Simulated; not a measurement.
LiO, 2 atoms in the cell. It takes space group P4/mmm (No. 123, tetragonal). The conventional cell has a = 2.672 Å, b = 2.672 Å, c = 2.132 Å, α = 90.00°, β = 90.00°, γ = 90.00°. Around O (site symmetry 4/mmm) lie 2 O at 2.13 Å and 8 Li at 2.17 Å. Around Li (site symmetry 4/mmm) lie 2 Li at 2.13 Å and 8 O at 2.17 Å. The cell comes from a database or a generator and needn't be the stable form of this composition.

```yaml
Program: an electronic-structure code
Task: single point
Functional: B3LYP
Dispersion: D4
Potentials_or_basis: all-electron PAW datasets made for the crystal
Cutoff: 380 eV (chosen from the basis error)
k_mesh: 5 × 5 × 6
Occupations: fermi-dirac, width 0.1 eV
Spin: no spin polarisation
```

Potentials or basis: all-electron PAW datasets made for the crystal.

The run is started by

```console
$ dft run input.yaml --threads 1 --pin off --max-ram 3072MiB --backend cpu --events-out ev --progress --plain --runs-dir out
```

Hardware: 1 thread of Intel(R) Xeon(R) Processor @ 2.70GHz, on a shared host.

Q: How long does it take, and how much memory?

A: It took 43 s on 1 thread of Intel(R) Xeon(R) Processor @ 2.70GHz, with other jobs on the host, peak memory 0.54 GiB. Counts: scf iterations 14, plane waves 251, k points 24, bands 9.
